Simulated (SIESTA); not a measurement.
**MoPdRuRh under changes of volume**

One of the cells (15.212 Å³/atom); the others are scaled copies at fixed shape and fractional positions:

```xyz
4
Lattice="2.7978 0.0000 0.0000 -1.3989 2.4229 0.0000 0.0000 0.0000 8.9764" Properties=species:S:1:pos:R:3 pbc="T T T"
Pd    0.0000    0.0000    1.1439
Rh    0.0000    1.6153    7.7703
Ru    0.0000    1.6153    3.4460
Mo    0.0000    0.0000    5.5925
```

The cell comes from a database or a generator and needn't be the stable form of this composition.

* Program: SIESTA 5.4.2
* Functional: PBEsol
* Potentials or basis: PseudoDojo 0.4 standard (PBEsol files)
* Basis: DZP (energy shift 0.003 Ry; two zetas on semicore shells)
* Grid cutoff: 800 Ry
* Energy shift: 0.003 Ry
* k mesh: 11 × 11 × 3
* Occupations: fermi-dirac, width 0.05 eV
* Spin: no spin polarisation

```csv
volume (Å³/atom),energy over the lowest point (meV/atom),pressure (GPa),largest force (eV/Å)
14.019,7.17,7.0,0.460
14.317,0.00,0.9,0.301
14.616,3.56,-4.5,0.151
15.212,37.89,-13.5,0.126
15.510,66.59,-17.2,0.248
15.809,?,?,?
```

Task: What does the run at 15.809 Å³/atom give?

Result: Energy over the lowest point 101.77 meV/atom; pressure -20.4 GPa; largest force 0.363 eV/Å.

Worked out: A Birch-Murnaghan fit of order 3 (a polynomial in V^(-2/3)) to the other rows has its minimum at 14.36 Å³/atom with B0 = V·E''(V) = 272 GPa and B' = 5.0 at fixed shape and positions, which overstates the stiffness. It gives 101.91 meV/atom at 15.809 Å³/atom, against the run's 101.77, and -dE/dV = -20.5 GPa, against -20.4.

Energies are extrapolated to zero smearing.

Caveats: the basis of atomic orbitals isn't converged, which shifts pressures, moduli and gaps.

Run times: 6 timed runs behind this (PBEsol single point; inputs of 4 atoms) took 3.6 to 4.1 min of wall time each (median 3.8 min), on one thread of Arm Neoverse V2. Launch command of the longest: `siesta MoPdRuRh.fdf > MoPdRuRh.out 2>&1`. The hosts were shared, so the times are rough.
